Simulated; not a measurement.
What a change of settings does to a run on MgO

The cell is a measured one (Crystallography Open Database entry 9006462); the temperature and pressure of the measurement aren't taken into account, and nothing was relaxed. It was measured hot, at 1305 K.

First run: DFT, PBEsol, PAW with the program's default frozen-core files, scalar-relativistic.

Command: `dft run input.yaml --threads 1 --pin off --max-ram 2048MiB --backend cpu --events-out ev --progress --plain --runs-dir out` The run took 2.5 s on 1 thread of Arm Neoverse V1 (shared host), peak memory 0.29 GiB.

```yaml
crystal:
  lattice:
    - [0.0, 2.13515, 2.13515]
    - [2.13515, 0.0, 2.13515]
    - [2.13515, 2.13515, 0.0]
  atoms:
    - { symbol: Mg, position: [0.0, 0.0, 0.0] }
    - { symbol: O, position: [0.5, 0.5, 0.5] }
kpoints:
  mp_grid: { grid: [11, 11, 11] }
  band_path:
    path:
      - [0.0, 0.0, 0.0]
      - [0.5, 0.0, 0.5]
      - [0.625, 0.25, 0.625]
      - [0.375, 0.375, 0.75]
      - [0.0, 0.0, 0.0]
      - [0.5, 0.5, 0.5]
      - [0.5, 0.25, 0.75]
      - [0.5, 0.0, 0.5]
    npoints: 5
scf:
  occupations: { method: fermi_dirac, width: 0.01 }
hamiltonian:
  xc: pbesol
  pseudopotentials: { kind: paw }
output:
  forces: true
  stress: true
  eigenvalues: true
  efg: { contact_densities: true }
```

Result: converged; pressure -5.76 GPa; gap on the k mesh 4.25 eV (the mesh can miss the band edges); 6 SCF iterations.

The input is then changed:

```diff
@@ -21,8 +21,8 @@
     npoints: 5
 scf:
-  occupations: { method: fermi_dirac, width: 0.01 }
+  occupations: { method: fermi_dirac, width: 0.001 }
 hamiltonian:
   xc: pbesol
-  pseudopotentials: { kind: paw }
+  pseudopotentials: { kind: paw_fr }
 output:
   forces: true
@@ -30,3 +30,6 @@
   eigenvalues: true
   efg: { contact_densities: true }
+magnetization:
+  noncollinear: true
+  spin_orbit: true
```

**Question.** Predict the outcome of the changed run.

**Answer.** It converged; pressure -5.76 GPa; gap on the k mesh 4.24 eV (the mesh can miss the band edges); 7 SCF iterations.

The results part of its log:

```
SCF 1 converged in 7 iterations: F = -2475.897805 eV  dr2 = 1.20e-9
  greatest PAW one-centre occupation: 1.000 electrons in one spin orbital (limit 2), on the Mg atom at site 0 (counted from 0), in its partial waves of l = 0
NSCF: frozen V_eff on 36 k-points
SCF converged after 7 iterations
Magnetization: |M| = 0.0000 μB,  M = (+0.0000, +0.0000, +0.0000) μB
Absolute magnetization: 0.0000 μB (∫|m|)
  site 0: m = (+0.0000, +0.0000, +0.0000) μB, |m| = 0.0000 μB  (R = 0.88 Å)
  site 1: m = (+0.0000, +0.0000, +0.0000) μB, |m| = 0.0000 μB  (R = 0.88 Å)
Free energy (F): -2475.897805 eV
Harris-Foulkes:  -2475.897805 eV  (|F-HF|=3.80e-10)
Internal energy: -2475.897805 eV  (E = F + TS)
E sigma→0 (E₀):  -2475.897805 eV
Fermi energy:    9.644415 eV
--- Per-component energies (eV) ---
  E_band       = -300.557229
  E_kinetic    = 253.804127
  E_local      = -1626.823217  (includes V_loc(G=0)·N_el)
  E_nonlocal   = 143.646028
  E_hartree    = 561.849084
  E_xc         = -103.514432
  E_vxc        = -133.358591  (∫ρ·V_xc dr)
  E_paw        = -433.173662  (= ΣΔE_a)
  E_vpaw       = -61.526682  (= ΣTr[D̂ρ^β])
  E_aug_tail   = 0.002452  (compensation charges beyond the density's cutoff)
  E_ewald      = -1271.782415
  E_core_change = 0.094231  (= ΣΔE_core)
  E_smearing   = -0.000000  (= −TS)
  E_closure    = 0.000000  (closes the sum)
  Σ components = -2475.897805   (vs F -2475.897805, Δ=0.00e0)
--- Forces (eV/Å), atoms counted from 1 ---
  atom   1  Mg     0.00000000    -0.00000000     0.00000000
  atom   2  O      0.00000000     0.00000000    -0.00000000
  max |Σ_I F_I| component: 1.13e-29 eV/Å
--- Stress (GPa, compression-positive) ---
       -5.759088       0.000000       0.000000
       -0.000000      -5.759088       0.000000
        0.000000       0.000000      -5.759088
  P = ⅓ Tr σ = -5.7591 GPa (-57.591 kbar)
--- PAW observables at the nuclei: V_zz in 10²¹ V/m², potentials from the cell's mean, atoms counted from 1 ---
  atom   1  Mg V_zz =    -0.000000   η = 0.0000   by run symmetry: forbidden
            electrostatic potential = -1103.789889 V   contact ρ = 7762.287357 e/Å³
  atom   2  O  V_zz =    -0.000000   η = 0.0000   by run symmetry: forbidden
            electrostatic potential = -623.163837 V   contact ρ = 2141.718427 e/Å³
--- Band table (eV; the first three rows and the last of 56) ---
  k-point 0: bands = ["-64.4842", "-64.4842", "-31.5948", "-31.5948", "-31.3076", "-31.3076", "-31.3076", "-31.3076", "-9.4748", "-9.4748", "7.4892", "7.4892", "7.5265", "7.5265", "7.5265", "7.5265", "11.7616", "11.7616", "22.9563", "22.9563", "22.9563", "22.9563", "22.9580", "22.9580"]
  k-point 1: bands = ["-64.4836", "-64.4836", "-31.5972", "-31.5972", "-31.3119", "-31.3119", "-31.3083", "-31.3083", "-9.3892", "-9.3892", "6.9572", "6.9572", "7.4482", "7.4482", "7.4722", "7.4722", "12.3036", "12.3036", "21.8505", "21.8505", "23.1438", "23.1438", "23.1438", "23.1438"]
  k-point 2: bands = ["-64.4820", "-64.4820", "-31.6039", "-31.6039", "-31.3231", "-31.3231", "-31.3099", "-31.3099", "-9.1507", "-9.1507", "5.8092", "5.8092", "7.3105", "7.3105", "7.3343", "7.3343", "13.3812", "13.3812", "20.3924", "20.3924", "23.5427", "23.5427", "23.5472", "23.5472"]
  k-point 55: bands = ["-64.4746", "-64.4746", "-31.6329", "-31.6329", "-31.3535", "-31.3535", "-31.3393", "-31.3393", "-7.9716", "-7.9716", "4.5176", "4.5176", "4.7187", "4.7187", "5.9382", "5.9382", "18.3515", "18.3515", "18.9850", "18.9850", "19.1077", "19.1077", "22.6757", "22.6757"]
```
